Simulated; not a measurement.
## How settings move the G0W0 gap of CaC2 (I4/mmm)

A 3-atom cell of CaC2 (I4/mmm) from a materials database, relaxed with r2SCAN; one-shot G0W0 without spin-orbit coupling. Calculated for a static, non-magnetic cell.

```cif
data_structure
_symmetry_space_group_name_H-M 'I4/mmm'
_symmetry_Int_Tables_number 139
_cell_length_a 3.8665
_cell_length_b 3.8665
_cell_length_c 6.3929
_cell_angle_alpha 90.000
_cell_angle_beta 90.000
_cell_angle_gamma 90.000
_cell_volume 95.57
loop_
_atom_site_label
_atom_site_type_symbol
_atom_site_symmetry_multiplicity
_atom_site_Wyckoff_symbol
_atom_site_fract_x
_atom_site_fract_y
_atom_site_fract_z
_atom_site_occupancy
Ca1 Ca 2 a 0.00000 0.00000 0.00000 1
C1 C 4 e 0.50000 0.50000 0.09791 1
```

Gaps are read over the mesh points alone. G0W0 here is at a finite number of bands, screening cutoff and k mesh, not at the basis limit.
```csv
start,potentials,frequency model,mesh,empty bands,screening cutoff (eV),Kohn-Sham gap (eV),G0W0 gap (eV),rough cost
r2SCAN,PAW,contour deformation,6×6×6,77,80,1.66,3.23,80 core-seconds
r2SCAN,PAW,contour deformation,6×6×6,179,140,1.66,3.38,4 core-minutes
r2SCAN,PAW,contour deformation,6×6×6,330,210,1.66,3.48,14 core-minutes
HSE06,PAW,contour deformation,6×6×6,179,140,2.61,3.75,6 core-minutes
LDA,PAW,contour deformation,6×6×6,179,140,1.19,3.02,3 core-minutes
PBE,PAW,contour deformation,6×6×6,179,140,1.34,3.09,4 core-minutes
r2SCAN,PAW,Godby-Needs pole,6×6×6,179,140,1.66,3.38,5 core-minutes
r2SCAN,PAW,contour deformation,8×8×8,77,80,1.66,3.23,6 core-minutes
r2SCAN,norm-conserving,contour deformation,6×6×6,179,140,1.68,3.37,9 core-minutes
```

The quasiparticle gap on this mesh is 3.48 eV (M to X), against 1.66 eV from r2SCAN: +1.82 eV. Renormalisation factors Z lie between 0.74 and 0.83.

Raising bands and cutoff together moves the gap by +0.15 eV (80 to 140 eV), then +0.10 eV (140 to 210 eV); the last step is still large, so the basis limit isn't reached. Starting from HSE06 (2.61 eV against r2SCAN's 1.66 eV) gives 3.75 eV, +0.37 eV from G0W0@r2SCAN at the same screening cutoff. Starting from LDA (1.19 eV against r2SCAN's 1.66 eV) gives 3.02 eV, -0.36 eV from G0W0@r2SCAN at the same screening cutoff. Starting from PBE (1.34 eV against r2SCAN's 1.66 eV) gives 3.09 eV, -0.29 eV from G0W0@r2SCAN at the same screening cutoff. The Godby-Needs plasmon pole differs from contour deformation by 0.00 eV. An 8×8×8 mesh in place of 6×6×6 changes the opening over r2SCAN by 0.00 eV (the gap on the mesh by 0.00 eV). Norm-conserving potentials (wave cutoff 1260 eV against 500 eV) shift the quasiparticle gap by -0.01 eV and the r2SCAN gap by +0.02 eV. r2SCAN runs take a wave cutoff of 500 eV.

Hardware used for the timed runs behind this: 2 threads of Intel Xeon 6975P-C (Granite Rapids). The hosts were shared with other jobs. The program was a development build.
